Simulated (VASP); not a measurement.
# GaP (R3m) in VASP: notebook, part 2 of 2

VASP 6.6.1.

## (3) Single point, PBEsol

This run uses another cell than the first one, of 20.81 Å³/atom, 0.968 times its volume.

Contents of INCAR:

```
SYSTEM = GaP
PREC = Accurate ; ENCUT = 520
EDIFF = 1E-6 ; ISMEAR = 0
SIGMA = 0.1 ; LREAL = .FALSE.
LASPH = .TRUE. ; NELM = 100
ALGO = Fast ; ISIF = 2
LWAVE = .FALSE. ; LCHARG = .FALSE.
GGA = PS ; NBANDS = 16
ISYM = 0
```

Contents of KPOINTS:

```
Automatic mesh
0
G
  9 9 12
  0 0 0
```

Contents of POSCAR:

```
GaP
1.0
    4.0133694124      0.0000000000      0.0000000000
   -2.0066847062      3.4756798659      0.0000000000
    2.0066847062      1.1585599553      2.9830171165
P Ga
1 1
Direct
    0.0000000000      0.5000000000      0.5000000000
    0.5000000000      0.2500000000      0.2500000000
```

Potentials or basis: VASP PAW PBE potentials, release 64 (P, Ga_d).

Started as:

```sh
> cat potpaw_PBE.64/P/POTCAR potpaw_PBE.64/Ga_d/POTCAR > POTCAR
> mpirun -np 1 vasp_std > vasp.out
```

OUTCAR:

```text
SYSTEM = GaP
   PREC = Accurate
   ENCUT = 520
   EDIFF = 1E-6
   ISMEAR = 0
   LREAL = .FALSE.
   LASPH = .TRUE.
   NELM = 100
   ISIF = 2
   GGA = PS
   ISYM = 0

 ion  position               nearest neighbor table
   1  0.000  0.500  0.500-   2 2.24   2 2.43   2 2.43   2 2.43
   2  0.500  0.250  0.250-   1 2.24   1 2.43   1 2.43   1 2.43

IMPORTANT INFORMATION: All symmetrisations will be switched off!
NOSYMM: (Re-)initialisation of all symmetry stuff for point group C_1.

----------------------------------------------------------------------------------------

                                     Primitive cell

  volume of cell :      41.6107

  direct lattice vectors                    reciprocal lattice vectors
     4.013369412  0.000000000  0.000000000     0.249167195  0.143856747 -0.223487376
    -2.006684706  3.475679866  0.000000000     0.000000000  0.287713495 -0.111743688
     2.006684706  1.158559955  2.983017117     0.000000000  0.000000000  0.335231063

  length of vectors
     4.013369412  4.013369412  3.777225939     0.364315333  0.308651432  0.335231063

  position of ions in fractional coordinates (direct lattice)
     1.000000000  0.500000000  0.500000000
[... 154 lines left out ...]
 cond. band min:       5.0824458718   @ k =   0.0000   0.0000   0.5000
 fundamental gap:      0.7349060361
 Fermi energy:         4.7154092128

 k-point     1 :       0.0000    0.0000    0.0000
  band No.  band energies     occupation
      1     -10.2613      2.00000
      2     -10.2189      2.00000
      3     -10.2189      2.00000
      4     -10.1330      2.00000
      5     -10.1330      2.00000
      6      -8.0468      2.00000
[... 433 lines left out ...]
      3     -10.2062      2.00000
      4     -10.1329      2.00000
      5     -10.1279      2.00000
      6      -6.8682      2.00000
[... 8 lines left out ...]
     15      13.7408      0.00000
     16      14.7012      0.00000

 [... further k-points ...]

------------------------ aborting loop because EDIFF is reached ----------------------------------------

  FORCE on cell =-STRESS in cart. coord.  units (eV):
  Direction    XX          YY          ZZ          XY          YZ          ZX
  --------------------------------------------------------------------------------------
  -------------------------------------------------------------------------------------
  Total       -1.8794605     -1.8798650      2.5996140      0.0003146      0.0001596      0.0002819
  in kB      -72.3667625    -72.3823374    100.0955564      0.0121125      0.0061462      0.0108540
  external PRESSURE =     -14.8845145 kB  Pullay stress =       0.0000000 kB

 VOLUME and BASIS-vectors are now :
 -----------------------------------------------------------------------------
  energy-cutoff  :      520.00
  volume of cell :       41.61
      direct lattice vectors                 reciprocal lattice vectors
     4.013369412  0.000000000  0.000000000     0.249167195  0.143856747 -0.223487376
    -2.006684706  3.475679866  0.000000000     0.000000000  0.287713495 -0.111743688
     2.006684706  1.158559955  2.983017117     0.000000000  0.000000000  0.335231063

 POSITION                                       TOTAL-FORCE (eV/Angst)
 -----------------------------------------------------------------------------------
      0.00000      2.31712      1.49151         0.000083      0.000045     -1.011143
      2.00668      1.15856      0.74575        -0.000083     -0.000045      1.011143
 -----------------------------------------------------------------------------------
    total drift:                               -0.000087     -0.000051      0.001652

  FREE ENERGIE OF THE ION-ELECTRON SYSTEM (eV)
  ---------------------------------------------------
  free  energy   TOTEN  =        -9.7762251279 eV

  energy  without entropy=       -9.7762251277  energy(sigma->0) =       -9.77622513
```

Run time: 2.6 min. Hardware: 1 thread of Intel Xeon 6975P-C (Granite Rapids), shared host; peak memory 0.41 GiB.

Results:

```yaml
Free_energy: -9.7762 eV
Pressure: -1.5 GPa
Largest_force: 1.011 eV/Å
Band_gap_on_the_k_mesh: 0.73 eV, indirect (least direct gap 1.24 eV)
```

Forces on the atoms (eV/Å):
```
P    0.000  0.000 -1.011
Ga   0.000  0.000  1.011
```

Caveat: the PAW data sets were made with another functional, which shifts forces and pressure a little; an odd mesh through Γ misses points on the zone boundary, where band edges often lie. Expect the measured gap to be larger: semilocal functionals such as PBEsol lack the derivative discontinuity.

## (4) Single point, PBEsol (band edges of the strained film's bulk)

Contents of INCAR:

```
SYSTEM = GaP
  ALGO = Fast
  EDIFF = 1E-6
  ENCUT = 520
  GGA = PS
  ISIF = 2
  ISMEAR = 0
  LASPH = .TRUE.
  LCHARG = .FALSE.
  LREAL = .FALSE.
  LWAVE = .FALSE.
  NBANDS = 16
  NELM = 100
  PREC = Accurate
  SIGMA = 0.1
```

Contents of KPOINTS:

```
k-points
0
G
  9 9 12
  0 0 0
```

Contents of POSCAR:

```
GaP
1.0
    4.0133694124      0.0000000000      0.0000156067
   -2.0066847062      3.4756798659      0.0000000000
    2.0066963062      1.1585666525      3.0820059241
P Ga
1 1
Direct
    0.0051356044      0.5025678022      0.4922984393
    0.4948643956      0.2474321978      0.2577015607
```

Started as:

```sh
> cat potpaw_PBE.64/P/POTCAR potpaw_PBE.64/Ga_d/POTCAR > POTCAR
> mpirun -np 1 vasp_std > vasp.out
```

Wall time 93 s (1 thread of AMD EPYC 9R45 (Zen 5), shared host); peak memory 0.24 GiB.

It converged, with:

| Item | Value |
| --- | --- |
| Free energy | -9.8376 eV |
| Pressure | -4.8 GPa |
| Largest force | 0.004 eV/Å |
| Band gap on the k mesh | 0.64 eV, indirect (least direct gap 0.95 eV) |

Forces on the atoms (eV/Å):
```
P    0.000  0.000 -0.004
Ga   0.000  0.000  0.004
```

Stress tensor (GPa, compression positive):
```
-7.19  0.00  0.00
 0.00 -7.19  0.00
 0.00  0.00  0.07
```

Levels at points of the mesh, in eV from the valence-band top:
```
           k point  band 5  band 6  band 7  band 8  band 9  band 10  band 11  band 12  band 13  band 14
(0.00, 0.00, 0.00)  -14.58  -12.29   -0.32   -0.32    0.00     0.95     3.41     3.41     4.24     8.16
(0.00, 0.00, 0.50)  -14.57  -10.13   -6.48   -1.52   -1.52     0.64     4.17     4.17     7.46    10.41
```

Caveat: the PAW data sets were made with another functional, which shifts forces and pressure a little; an odd mesh through Γ misses points on the zone boundary, where band edges often lie.

## (5) Overview

```csv
cell,gap on the mesh (eV),pressure (GPa)
"R3m, 21.5 Å³/atom",0.64,-4.8
"R3m, 20.81 Å³/atom",0.73,-1.5
band edges of the strained film's bulk,0.64,-4.8
```

Alike in all rows: task single point; level PBEsol; potentials or basis VASP PAW PBE potentials, release 64 (P, Ga_d); no spin polarisation; k mesh 9 × 9 × 12; cutoff (eV) 520; smearing gaussian 0.1 eV.

Caveats: the PAW data sets were made with another functional, which shifts forces and pressure a little; an odd mesh through Γ misses points on the zone boundary, where band edges often lie.

Total energies depend on the potentials used, so only differences within one code and one set of settings carry meaning.
